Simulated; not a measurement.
# SrIrO3 (Pm-3m): equation of state

How stiff is SrIrO3 in PBE, and what volume does it want? The cell is scaled to several volumes.

All numbers are computed with an electronic-structure code; they aren't measurements. Logs are shortened: lines on timing, memory, paths and dates and some standing lists are left out, and cuts for length are marked.

**1. Starting point**

It takes space group Pm-3m (No. 221, cubic). The conventional cell has a = 3.998 Å, b = 3.998 Å, c = 3.998 Å, α = 90.00°, β = 90.00°, γ = 90.00°. Ir (site symmetry m-3m) has 6 O at 2.00 Å as nearest neighbours. Sr (site symmetry m-3m) is surrounded by 12 O at 2.83 Å. O (site symmetry 4/mmm) has 2 Ir at 2.00 Å as nearest neighbours.

Measurements of this composition are mostly on another form, of space group No. 62.

**2. Single point, PBE, 12.01 Å³/atom (volume scaled by 0.94)**

Contents of input.yaml:

```yaml
crystal:
  lattice:
    - [3.9164322828, 0.0, 0.0]
    - [0.0, 3.9164322828, 0.0]
    - [0.0, 0.0, 3.9164322828]
  atoms:
    - { symbol: Ir, position: [0.5, 0.5, 0.5] }
    - { symbol: Sr, position: [0.0, 0.0, 0.0] }
    - { symbol: O, position: [0.0, 0.5, 0.5] }
    - { symbol: O, position: [0.5, 0.0, 0.5] }
    - { symbol: O, position: [0.5, 0.5, 0.0] }
hamiltonian:
  xc: pbe
  pseudopotentials: { kind: paw }
kpoints:
  mp_grid: { grid: [7, 7, 7] }
scf:
  occupations: { method: fermi_dirac, width: 0.05 }
output:
  forces: true
  stress: true
  eigenvalues: true
```

Potentials or basis: built-in PAW.

Run with:

```console
> dft run input.yaml --threads 2 --pin off --max-ram 5120MiB --backend cpu --events-out ev --progress --plain --runs-dir out
```

The log of the run:

```text
Warning: RAYON_NUM_THREADS=2 ignored (pool sized by the plan → 2); use --threads N
Engine: dft, aarch64-unknown-linux-gnu
Pseudopotentials: kind: paw
Pseudopotential: Ir, paw, valence charge 17, recommended cutoff 420 eV (normal), Ir.paw
Pseudopotential: Sr, paw, valence charge 10, recommended cutoff 420 eV (normal), Sr.paw
Pseudopotential: O, paw, valence charge 6, recommended cutoff 420 eV (normal), O.paw
Functional definition: PBE
  parameter kappa = 0.804
  parameter beta = 0.06672455060314922
  exchange = pbe_x(kappa = kappa, mu = beta*pi^2/3)
  correlation = pbe_c(beta = beta)
Crystal: 5 atoms, lattice volume = 60.072 Å³
Basis set: ecut = 420 eV, 1189 PW (Γ), exchange–correlation on 54×54×54 points (8 copies of the dense FFT grid, shifted against one another)
Bands: 28, of which v1, the nominal top of the filled ones, is band 23 counted from 1 (22 counted from 0)
Symmetry: 48 space group operations
Space group: Pm-3m (ITA 221), of the structure as read, at distance tolerance 3.9e-5 Å
k-points: 20 of 343
Non-local potential: Ir, projectors of the file, l = 0: 3, l = 1: 2, l = 2: 2, l = 3: 1
Non-local potential: Sr, projectors of the file, l = 0: 3, l = 1: 2, l = 2: 2
Non-local potential: O, projectors of the file, l = 0: 2, l = 1: 2, l = 2: 1
PAW form: soft (Blöchl's): semilocal exchange-correlation on the pseudo side does not see the compensation charge
PAW one-centre angular grid: Ir, 590 points (default); XC on 64 Gauss nodes
PAW one-centre angular grid: Sr, 110 points (default); XC on 64 Gauss nodes
PAW one-centre angular grid: O, 110 points (default); XC on 64 Gauss nodes
Initial density: superposition of atomic densities (neutral atoms: chi_scale 0, normalization atom), corrected by the library's trained network
Initial wavefunctions: pseudopotential atomic-orbital guess
Functional: x = pbe(κ = 0.804, μ = 0.2195149727645171), c = pbe(β = 0.06672455060314922)
SCF iter   1: F=—  HF=-17181.681248 eV  |F-HF|=—  |Δ(HF+E_count)|=         —  Δρ=5.31e-3  dr2=9.13e-3  ethr=1.77e-3  ⟨swp⟩=7.1  Hψ=2656  notcnv=0
preconditioner: auto → Kerker (q_TF=auto, 2.600 Å⁻¹)  [metal: Δε(μ)=0.068 eV  Ē_g=13.379 eV  σ=0.050 eV  W_gap=0.33  n_scr=18 (ndim 8)  ℏωp=28.3 eV  f_vac=0.002  D(μ)=3.40/eV (n_scr^D=26)]
SCF iter   2: F=—  HF=-17181.683793 eV  |F-HF|=—  |Δ(HF+E_count)|=   2.55e-3  Δρ=2.65e-3  dr2=2.69e-3  ethr=2.03e-5  ⟨swp⟩=2.2  Hψ=1038  notcnv=0
SCF iter   3: F=—  HF=-17181.683534 eV  |F-HF|=—  |Δ(HF+E_count)|=   2.59e-4  Δρ=7.21e-4  dr2=2.49e-4  ethr=5.98e-6  ⟨swp⟩=2.0  Hψ=789  notcnv=0
SCF iter   4: F=—  HF=-17181.683487 eV  |F-HF|=—  |Δ(HF+E_count)|=   4.71e-5  Δρ=2.99e-4  dr2=7.29e-5  ethr=5.53e-7  ⟨swp⟩=2.1  Hψ=841  notcnv=0  defer=1
SCF iter   5: F=—  HF=-17181.684284 eV  |F-HF|=—  |Δ(HF+E_count)|=   7.97e-4  Δρ=9.11e-5  dr2=1.07e-5  ethr=1.62e-7  ⟨swp⟩=2.1  Hψ=791  notcnv=0  defer=1
SCF iter   6: F=—  HF=-17181.684281 eV  |F-HF|=—  |Δ(HF+E_count)|=   2.89e-6  Δρ=3.63e-5  dr2=1.34e-6  ethr=2.39e-8  ⟨swp⟩=2.8  Hψ=901  notcnv=0  defer=1
SCF iter   7: F=—  HF=-17181.684281 eV  |F-HF|=—  |Δ(HF+E_count)|=   2.78e-7  Δρ=1.83e-5  dr2=3.19e-7  ethr=2.99e-9  ⟨swp⟩=2.5  Hψ=818  notcnv=0  defer=1
SCF iter   8: F=-17181.684281 eV  HF=-17181.684281 eV  |F-HF|=2.60e-8  |Δ(HF+E_count)|=   9.44e-8  Δρ=5.73e-6  dr2=3.05e-8  ethr=2.22e-10  ⟨swp⟩=7.5  Hψ=2416  notcnv=0
SCF 1 converged in 8 iterations: F = -17181.684281 eV  dr2 = 3.05e-8
SCF converged after 8 iterations
Free energy (F): -17181.684281 eV
Harris-Foulkes:  -17181.684281 eV  (|F-HF|=2.60e-8)
Internal energy: -17181.654691 eV  (E = F + TS)
E sigma→0 (E₀):  -17181.669486 eV
Entropy (-TS):   -0.029590 eV (-5.918 meV/atom)
Fermi energy:    13.938723 eV
--- Per-component energies (eV) ---
  E_band       = -252.250262
  E_kinetic    = 1399.465324
  E_local      = -3307.098007  (includes V_loc(G=0)·N_el)
  E_nonlocal   = 420.141474
  E_hartree    = 1180.474054
  E_xc         = -663.388708
  E_vxc        = -745.760277  (∫ρ·V_xc dr)
  E_paw        = -12392.907106  (= ΣΔE_a)
  E_vpaw       = -379.947233  (= ΣTr[D̂ρ^β])
  E_aug_tail   = 0.007403  (compensation charges beyond the density's cutoff)
  E_ewald      = -3818.349125
  E_smearing   = -0.029590  (= −TS)
  E_closure    = -0.000000  (closes the sum)
  Σ components = -17181.684281   (vs F -17181.684281, Δ=0.00e0)
--- Forces (eV/Å), atoms counted from 1 ---
  atom   1  Ir     0.00000000    -0.00000000     0.00000000
  atom   2  Sr    -0.00000000    -0.00000000    -0.00000000
  atom   3  O      0.00000000     0.00000000     0.00000000
  atom   4  O      0.00000000    -0.00000000     0.00000000
  atom   5  O      0.00000000    -0.00000000     0.00000000
  max |Σ_I F_I| component: 1.85e-28 eV/Å
--- Stress (GPa, compression-positive) ---
       11.371925       0.000000       0.000000
       -0.000000      11.371925       0.000000
        0.000000       0.000000      11.371925
  P = ⅓ Tr σ = 11.3719 GPa (113.719 kbar)
--- Band table (eV; the first three rows and the last of 20) ---
  k-point 0: bands = ["-79.7846", "-36.6895", "-36.6895", "-36.6895", "-20.6674", "-6.3323", "-5.2951", "-5.2951", "-2.6646", "-2.6646", "-2.6646", "8.3535", "8.3535", "8.3535", "10.4471", "10.4471", "10.4471", "10.5482", "10.5482", "10.5482", "11.0023", "11.0023", "11.0023", "13.7988", "13.7988", "17.4531", "17.4531", "17.7099"]
  k-point 1: bands = ["-79.7846", "-36.6915", "-36.6894", "-36.6894", "-20.6629", "-6.3081", "-5.2888", "-5.2551", "-2.6560", "-2.6560", "-2.5783", "7.6248", "8.3161", "8.3161", "9.5076", "9.5076", "10.3266", "10.3897", "10.4640", "10.7959", "10.7959", "11.8222", "11.8222", "13.8019", "14.8495", "17.7720", "17.7930", "18.2253"]
  k-point 2: bands = ["-79.7846", "-36.6959", "-36.6891", "-36.6891", "-20.6527", "-6.3188", "-5.2746", "-5.0570", "-2.6367", "-2.6367", "-2.3988", "6.1413", "8.2211", "8.2211", "8.7848", "8.7848", "9.6409", "10.0685", "10.5027", "10.6979", "10.6979", "12.9806", "12.9806", "13.8079", "16.0764", "18.5606", "18.5636", "19.6349"]
  k-point 19: bands = ["-79.7847", "-36.6980", "-36.6979", "-36.6979", "-20.6094", "-4.9039", "-4.7798", "-4.7798", "-2.8916", "-2.8916", "-2.8057", "5.0487", "5.1226", "5.1226", "6.8402", "6.9366", "6.9366", "11.5884", "11.5884", "11.6759", "14.4525", "14.4784", "14.4784", "18.9807", "18.9807", "19.0110", "20.0825", "20.0825"]
```

Wall time 1.2 s (2 threads of Arm Neoverse V1, shared host); peak memory 0.33 GiB.

What came out:

- Free energy: -17181.6843 eV
- Pressure: 11.4 GPa
- Band gap on the k mesh: none (metal or under the smearing width)

Caveat: the pressure holds a Pulay correction of +0.6 GPa for the finite cutoff; an odd number of electrons without spin polarisation forces a metal; a magnetic or distorted state may lie lower.

**3. Single point, PBE, 12.27 Å³/atom (volume scaled by 0.96)**

Changes to input.yaml since step 2:

```diff
@@ -2,5 +2,5 @@
   lattice:
-    - [3.9164322828, 0.0, 0.0]
-    - [0.0, 3.9164322828, 0.0]
-    - [0.0, 0.0, 3.9164322828]
+    - [3.9440137005, 0.0, 0.0]
+    - [0.0, 3.9440137005, 0.0]
+    - [0.0, 0.0, 3.9440137005]
   atoms:
```

Potentials or basis: built-in PAW.

Run with:

```console
> dft run input.yaml --threads 2 --pin off --max-ram 5120MiB --backend cpu --events-out ev --progress --plain --runs-dir out
```

Run time: 1.3 s. Hardware: 2 threads of Arm Neoverse V1, shared host; peak memory 0.33 GiB.

The run converged. Its results:

| Item | Value |
| --- | --- |
| Free energy | -17181.7564 eV |
| Pressure | 6.8 GPa |
| Band gap on the k mesh | none (metal or under the smearing width) |

Caveat: the pressure holds a Pulay correction of +0.6 GPa for the finite cutoff; an odd number of electrons without spin polarisation forces a metal; a magnetic or distorted state may lie lower.

**4. Single point, PBE, 12.53 Å³/atom (volume scaled by 0.98)**

Changes to input.yaml since step 3:

```diff
@@ -2,5 +2,5 @@
   lattice:
-    - [3.9440137005, 0.0, 0.0]
-    - [0.0, 3.9440137005, 0.0]
-    - [0.0, 0.0, 3.9440137005]
+    - [3.9712146546, 0.0, 0.0]
+    - [0.0, 3.9712146546, 0.0]
+    - [0.0, 0.0, 3.9712146546]
   atoms:
```

Run with:

```console
> dft run input.yaml --threads 2 --pin off --max-ram 5120MiB --backend cpu --events-out ev --progress --plain --runs-dir out
```

Run time: 1.4 s. Hardware: 2 threads of Arm Neoverse V1, shared host; peak memory 0.33 GiB.

Results (log left out):

```yaml
Free_energy: -17181.7945 eV
Pressure: 2.7 GPa
Band_gap_on_the_k_mesh: none (metal or under the smearing width)
```

Caveat: the pressure holds a Pulay correction of +0.6 GPa for the finite cutoff; an odd number of electrons without spin polarisation forces a metal; a magnetic or distorted state may lie lower.

**5. Single point, PBE, 12.78 Å³/atom**

Changes to input.yaml since step 4:

```diff
@@ -2,5 +2,5 @@
   lattice:
-    - [3.9712146546, 0.0, 0.0]
-    - [0.0, 3.9712146546, 0.0]
-    - [0.0, 0.0, 3.9712146546]
+    - [3.998048, 0.0, 0.0]
+    - [0.0, 3.998048, 0.0]
+    - [0.0, 0.0, 3.998048]
   atoms:
```

Potentials or basis: built-in PAW.

Run with:

```console
> dft run input.yaml --threads 2 --pin off --max-ram 5120MiB --backend cpu --events-out ev --progress --plain --runs-dir out
```

The log of the run:

```text
Warning: RAYON_NUM_THREADS=2 ignored (pool sized by the plan → 2); use --threads N
[... 10 set-up lines as earlier in the session ...]
Crystal: 5 atoms, lattice volume = 63.906 Å³
Basis set: ecut = 420 eV, 1237 PW (Γ), exchange–correlation on 54×54×54 points (8 copies of the dense FFT grid, shifted against one another)
Bands: 28, of which v1, the nominal top of the filled ones, is band 23 counted from 1 (22 counted from 0)
[... 1 set-up line as earlier in the session ...]
Space group: Pm-3m (ITA 221), of the structure as read, at distance tolerance 4.0e-5 Å
k-points: 20 of 343
[... 10 set-up lines as earlier in the session ...]
SCF iter   1: F=—  HF=-17181.798436 eV  |F-HF|=—  |Δ(HF+E_count)|=         —  Δρ=7.47e-3  dr2=8.42e-3  ethr=1.77e-3  ⟨swp⟩=6.8  Hψ=2588  notcnv=0
preconditioner: auto → Kerker (q_TF=auto, 2.573 Å⁻¹)  [metal: Δε(μ)=0.047 eV  Ē_g=12.898 eV  σ=0.050 eV  W_gap=0.23  n_scr=18 (ndim 8)  ℏωp=27.5 eV  f_vac=0.004  D(μ)=3.95/eV (n_scr^D=32)]
SCF iter   2: F=—  HF=-17181.801364 eV  |F-HF|=—  |Δ(HF+E_count)|=   2.93e-3  Δρ=3.85e-3  dr2=2.87e-3  ethr=1.87e-5  ⟨swp⟩=2.1  Hψ=1042  notcnv=0
SCF iter   3: F=—  HF=-17181.800917 eV  |F-HF|=—  |Δ(HF+E_count)|=   4.46e-4  Δρ=1.00e-3  dr2=2.32e-4  ethr=6.38e-6  ⟨swp⟩=2.0  Hψ=813  notcnv=0  defer=1
SCF iter   4: F=—  HF=-17181.800863 eV  |F-HF|=—  |Δ(HF+E_count)|=   5.48e-5  Δρ=2.65e-4  dr2=2.14e-5  ethr=5.16e-7  ⟨swp⟩=2.5  Hψ=918  notcnv=0  defer=1
SCF iter   5: F=—  HF=-17181.801637 eV  |F-HF|=—  |Δ(HF+E_count)|=   7.75e-4  Δρ=3.77e-5  dr2=4.56e-7  ethr=4.76e-8  ⟨swp⟩=2.0  Hψ=910  notcnv=0  defer=1
SCF iter   6: F=-17181.801637 eV  HF=-17181.801637 eV  |F-HF|=1.28e-8  |Δ(HF+E_count)|=   2.12e-7  Δρ=7.30e-6  dr2=3.46e-8  ethr=2.22e-10  ⟨swp⟩=7.5  Hψ=2655  notcnv=0
SCF 1 converged in 6 iterations: F = -17181.801637 eV  dr2 = 3.46e-8
SCF converged after 6 iterations
Free energy (F): -17181.801637 eV
Harris-Foulkes:  -17181.801637 eV  (|F-HF|=1.28e-8)
Internal energy: -17181.767574 eV  (E = F + TS)
E sigma→0 (E₀):  -17181.784606 eV
Entropy (-TS):   -0.034064 eV (-6.813 meV/atom)
Fermi energy:    12.705863 eV
--- Per-component energies (eV) ---
  E_band       = -294.943915
  E_kinetic    = 1391.846114
  E_local      = -3414.269640  (includes V_loc(G=0)·N_el)
  E_nonlocal   = 419.341412
  E_hartree    = 1214.859108
  E_xc         = -661.252593
  E_vxc        = -742.815275  (∫ρ·V_xc dr)
  E_paw        = -12391.897718  (= ΣΔE_a)
  E_vpaw       = -378.778182  (= ΣTr[D̂ρ^β])
  E_aug_tail   = 0.007504  (compensation charges beyond the density's cutoff)
  E_ewald      = -3740.401762
  E_smearing   = -0.034064  (= −TS)
  E_closure    = 0.000000  (closes the sum)
  Σ components = -17181.801637   (vs F -17181.801637, Δ=0.00e0)
--- Forces (eV/Å), atoms counted from 1 ---
  atom   1  Ir     0.00000000     0.00000000    -0.00000000
  atom   2  Sr     0.00000000    -0.00000000     0.00000000
  atom   3  O      0.00000000    -0.00000000     0.00000000
  atom   4  O     -0.00000000    -0.00000000     0.00000000
  atom   5  O      0.00000000     0.00000000     0.00000000
  max |Σ_I F_I| component: 1.74e-29 eV/Å
--- Stress (GPa, compression-positive) ---
       -0.889089       0.000000       0.000000
        0.000000      -0.889089       0.000000
       -0.000000       0.000000      -0.889089
  P = ⅓ Tr σ = -0.8891 GPa (-8.891 kbar)
--- Band table (eV; the first three rows and the last of 20) ---
  k-point 0: bands = ["-80.8737", "-37.7396", "-37.7396", "-37.7396", "-21.8671", "-6.9994", "-6.0185", "-6.0185", "-3.8402", "-3.8402", "-3.8402", "7.4773", "7.4773", "7.4773", "9.4902", "9.4902", "9.4902", "9.6885", "9.6885", "9.6885", "10.0534", "10.0534", "10.0534", "12.3958", "12.3958", "16.1430", "16.4082", "16.4082"]
  k-point 1: bands = ["-80.8737", "-37.7411", "-37.7395", "-37.7395", "-21.8639", "-6.9757", "-6.0133", "-5.9913", "-3.8336", "-3.8336", "-3.7639", "6.7822", "7.4502", "7.4502", "8.6594", "8.6594", "9.4074", "9.5047", "9.5465", "9.8779", "9.8779", "10.8027", "10.8027", "12.3975", "13.3929", "16.6175", "16.7180", "16.7398"]
  k-point 2: bands = ["-80.8737", "-37.7442", "-37.7393", "-37.7393", "-21.8567", "-6.9765", "-6.0015", "-5.8396", "-3.8186", "-3.8186", "-3.6069", "5.4026", "7.3892", "7.3892", "7.9713", "7.9713", "8.7727", "9.2584", "9.5375", "9.7904", "9.7904", "11.8543", "11.8543", "12.4011", "14.5031", "17.3741", "17.4183", "18.1033"]
  k-point 19: bands = ["-80.8737", "-37.7458", "-37.7458", "-37.7458", "-21.8252", "-5.7275", "-5.6153", "-5.6153", "-4.0131", "-4.0131", "-3.9407", "4.3297", "4.5061", "4.5061", "6.1224", "6.2047", "6.2047", "10.6344", "10.6344", "10.7152", "13.1532", "13.1802", "13.1802", "17.7132", "17.7132", "17.7787", "18.3637", "18.3637"]
```

Wall time 1.2 s (2 threads of Arm Neoverse V1, shared host); peak memory 0.33 GiB.

What came out:

| Item | Value |
| --- | --- |
| Free energy | -17181.8016 eV |
| Pressure | -0.9 GPa |
| Band gap on the k mesh | none (metal or under the smearing width) |

Caveat: the pressure holds a Pulay correction of +0.6 GPa for the finite cutoff; an odd number of electrons without spin polarisation forces a metal; a magnetic or distorted state may lie lower.

**6. Single point, PBE, 13.04 Å³/atom (volume scaled by 1.02)**

Changes to input.yaml since step 5:

```diff
@@ -2,5 +2,5 @@
   lattice:
-    - [3.998048, 0.0, 0.0]
-    - [0.0, 3.998048, 0.0]
-    - [0.0, 0.0, 3.998048]
+    - [4.0245259107, 0.0, 0.0]
+    - [0.0, 4.0245259107, 0.0]
+    - [0.0, 0.0, 4.0245259107]
   atoms:
```

Potentials or basis: built-in PAW.

Run with:

```console
> dft run input.yaml --threads 2 --pin off --max-ram 5120MiB --backend cpu --events-out ev --progress --plain --runs-dir out
```

Run time: 1.3 s. Hardware: 2 threads of Arm Neoverse V1, shared host; peak memory 0.33 GiB.

Results (log left out):

```yaml
Free_energy: -17181.7814 eV
Pressure: -4.1 GPa
Band_gap_on_the_k_mesh: none (metal or under the smearing width)
```

Caveat: the pressure holds a Pulay correction of +0.5 GPa for the finite cutoff; an odd number of electrons without spin polarisation forces a metal; a magnetic or distorted state may lie lower.

**7. Single point, PBE, 13.29 Å³/atom (volume scaled by 1.04)**

Changes to input.yaml since step 6:

```diff
@@ -2,5 +2,5 @@
   lattice:
-    - [4.0245259107, 0.0, 0.0]
-    - [0.0, 4.0245259107, 0.0]
-    - [0.0, 0.0, 4.0245259107]
+    - [4.0506599281, 0.0, 0.0]
+    - [0.0, 4.0506599281, 0.0]
+    - [0.0, 0.0, 4.0506599281]
   atoms:
```

Run with:

```console
> dft run input.yaml --threads 2 --pin off --max-ram 5120MiB --backend cpu --events-out ev --progress --plain --runs-dir out
```

It took 1.4 s on 2 threads of Arm Neoverse V1, shared host; peak memory 0.34 GiB.

Results (log left out):

* Free energy: -17181.7368 eV
* Pressure: -6.9 GPa
* Band gap on the k mesh: none (metal or under the smearing width)

Caveat: the pressure holds a Pulay correction of +0.5 GPa for the finite cutoff; an odd number of electrons without spin polarisation forces a metal; a magnetic or distorted state may lie lower.

**8. Single point, PBE, 13.55 Å³/atom (volume scaled by 1.06)**

Changes to input.yaml since step 7:

```diff
@@ -2,5 +2,5 @@
   lattice:
-    - [4.0506599281, 0.0, 0.0]
-    - [0.0, 4.0506599281, 0.0]
-    - [0.0, 0.0, 4.0506599281]
+    - [4.0764610055, 0.0, 0.0]
+    - [0.0, 4.0764610055, 0.0]
+    - [0.0, 0.0, 4.0764610055]
   atoms:
```

Run with:

```console
> dft run input.yaml --threads 2 --pin off --max-ram 5120MiB --backend cpu --events-out ev --progress --plain --runs-dir out
```

Wall time 1.4 s (2 threads of Arm Neoverse V1, shared host); peak memory 0.34 GiB.

The run converged. Its results:

```
Free energy            : -17181.6719 eV
Pressure               : -9.4 GPa
Band gap on the k mesh : none (metal or under the smearing width)
```

Caveat: the pressure holds a Pulay correction of +0.5 GPa for the finite cutoff; an odd number of electrons without spin polarisation forces a metal; a magnetic or distorted state may lie lower.

**9. Equation of state, PBE**

Potentials or basis: built-in PAW.

No new run: the results of the series are fitted here.

Results:

```yaml
Equilibrium_volume: 12.72 Å³/atom
Bulk_modulus: 175 GPa
Pressure_derivative_of_the_bulk_modulus: "5.1 (rough: it moves with the points fitted)"
```

Energy against volume, from the lowest point:
| volume (Å³/atom) | energy (meV/atom) |
| --- | --- |
| 12.014 | 23.47 |
| 12.270 | 9.05 |
| 12.526 | 1.43 |
| 12.781 | 0.00 |
| 13.037 | 4.05 |
| 13.293 | 12.97 |
| 13.548 | 25.94 |
